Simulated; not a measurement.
## P₃Pb₅ClO₁₂, one structure, two calculations

Cell: an entry of the Crystallography Open Database (COD), ions relaxed with PBE at fixed cell.

```cif
data_P3Pb5ClO12
_symmetry_space_group_name_H-M 'P6_3/m'
_symmetry_Int_Tables_number 176
_cell_length_a 9.9764
_cell_length_b 9.9764
_cell_length_c 7.3511
_cell_angle_alpha 90.000
_cell_angle_beta 90.000
_cell_angle_gamma 120.000
loop_
_atom_site_label
_atom_site_type_symbol
_atom_site_symmetry_multiplicity
_atom_site_Wyckoff_symbol
_atom_site_fract_x
_atom_site_fract_y
_atom_site_fract_z
P P 6 h 0.4070 0.3755 0.2500
Pb7 Pb 4 f 0.3333 0.6667 0.0031
Pb11 Pb 6 h 0.2511 0.0038 0.2500
Cl Cl 2 b 0.0000 0.0000 0.0000
O19 O 6 h 0.3354 0.4821 0.2500
O25 O 6 h 0.5889 0.4745 0.2500
O31 O 12 i 0.3588 0.2692 0.0791
```

One atom of each set is listed.

First run. Computed with an electronic-structure code: DFT, PBE, plane waves and PAW, scalar-relativistic, 420 eV cutoff, Γ-centred 3×3×3 k-points, Fermi–Dirac smearing 0.02 eV.

```
site  V_zz (10²¹ V/m²)     η
   P              1.13  0.39
 Pb7             -5.20  0.00
Pb11            -12.39  0.71
  Cl              2.60  0.00
 O19              8.52  0.07
 O25              7.77  0.42
 O31              7.84  0.22
```

Second run. The same atoms and settings, except that the functional is r2SCAN and the cutoff is 500 eV.

Question: Given the first result, estimate the second.

Answer: 

```json
{"site": "P", "V_zz": "1.19", "η": "0.45", "change of V_zz": "+0.06"}
{"site": "Pb7", "V_zz": "-4.93", "η": "0.00", "change of V_zz": "+0.27"}
{"site": "Pb11", "V_zz": "-12.84", "η": "0.65", "change of V_zz": "-0.45"}
{"site": "Cl", "V_zz": "2.42", "η": "0.00", "change of V_zz": "-0.18"}
{"site": "O19", "V_zz": "8.68", "η": "0.06", "change of V_zz": "+0.16"}
{"site": "O25", "V_zz": "7.98", "η": "0.38", "change of V_zz": "+0.21"}
{"site": "O31", "V_zz": "8.03", "η": "0.21", "change of V_zz": "+0.19"}
```

The largest change of V_zz is on Pb11, from -12.39 to -12.84. In per cent, |V_zz| changes by +5 on P, -5 to +4 on Pb, -7 on Cl, +2 to +3 on O (all sites that start above 0.5).

Spin–orbit coupling is left out, which by the program's warning shifts gradients at and beside Pb by some per cent, and by up to a factor of two.
For the second run: The largest force is 0.6 eV/Å, so the atoms aren't at the calculated equilibrium and relaxing them would move these values.

Timing: of two timed runs behind this (inputs of 42 atoms), the shorter took 3.7 min of wall time and the longer 9.4 min, on one thread of Arm Neoverse V1. Launch command: `dft run input.yaml --threads 1 --pin off --max-ram 3072MiB --backend cpu --events-out ev --progress --plain --runs-dir out`. The hosts were shared, and the program was a development build.
